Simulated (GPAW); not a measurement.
Runs of GPAW 26.7.0 on CoO. The structure is cubic, space group Fm-3m (No. 225). The conventional cell has a = 4.263 Å, b = 4.263 Å, c = 4.263 Å, α = 90.00°, β = 90.00°, γ = 90.00°. Co (site symmetry m-3m) is surrounded by 6 O at 2.13 Å. O (site symmetry m-3m) has 6 Co at 2.13 Å as nearest neighbours. 

```tsv
task	level	potentials or basis	cell	cutoff (eV)	optimizer	fmax	max steps	target pressure	convergence	gap on the mesh (eV)	pressure (GPa)	moment (μB)
relaxation of cell and atoms	PBEsol	PAW data sets generated in the run's folder for this functional, pw	relaxed to 30 GPa	800	BFGS	0.02 eV/Å	60	30 GPa	density=1e-05 forces=0.0001	none	30.0	(a)
relaxation of cell and atoms	PBEsol	PAW data sets generated in the run's folder for this functional, pw	relaxed to 20 GPa	800	BFGS	0.02 eV/Å	60	20 GPa	density=1e-05 forces=0.0001	none	19.8	2.06
magnons	LDA	the program's PAW data sets (release 1.2.1) made for this functional, pw	Fm-3m, 9.68 Å³/atom	650	-	-	-	-	-	none	-	2.84
magnons	LDA	the program's PAW data sets (release 1.2.1) made for this functional, pw	Fm-3m, 9.88 Å³/atom	650	-	-	-	-	-	none	-	(b)
relaxation of cell and atoms	PBEsol	PAW data sets generated in the run's folder for this functional, pw	relaxed to 2 GPa	800	BFGS	0.02 eV/Å	60	2 GPa	density=1e-05 forces=0.0001	none	1.9	2.74
```

Alike in all rows: spin collinear, ferromagnetic start; k mesh 9 × 9 × 9; smearing fermi-dirac 0.05 eV.

Question: Estimate the missing entries.

Answer: (a) 1.93; (b) 2.92.

Caveats: a cell with one magnetic atom can't hold antiferromagnetic order, which such compounds often take; semilocal functionals often make such compounds metallic where correlation or magnetic order opens a gap, which also shifts bond lengths; each step starts from the last one's moments, so a moment once lost doesn't come back (some runs); the real-space grid changes only in steps as the cell moves (some runs); the volume moved by over 15 % at a fixed basis, so the end points are rough (some runs); the number of bands moves the energies at small q by some ten meV (some runs); the exchange constants hang on this mesh and on the site radius (some runs).

A gap of «none» marks a metal or a gap under the smearing width.

Timing: 5 timed runs behind this (inputs of 2 atoms) took 69 s to 3.2 min of wall time each (median 88 s), on one thread of Arm Neoverse V2. The hosts were shared with other jobs, which can slow a run.
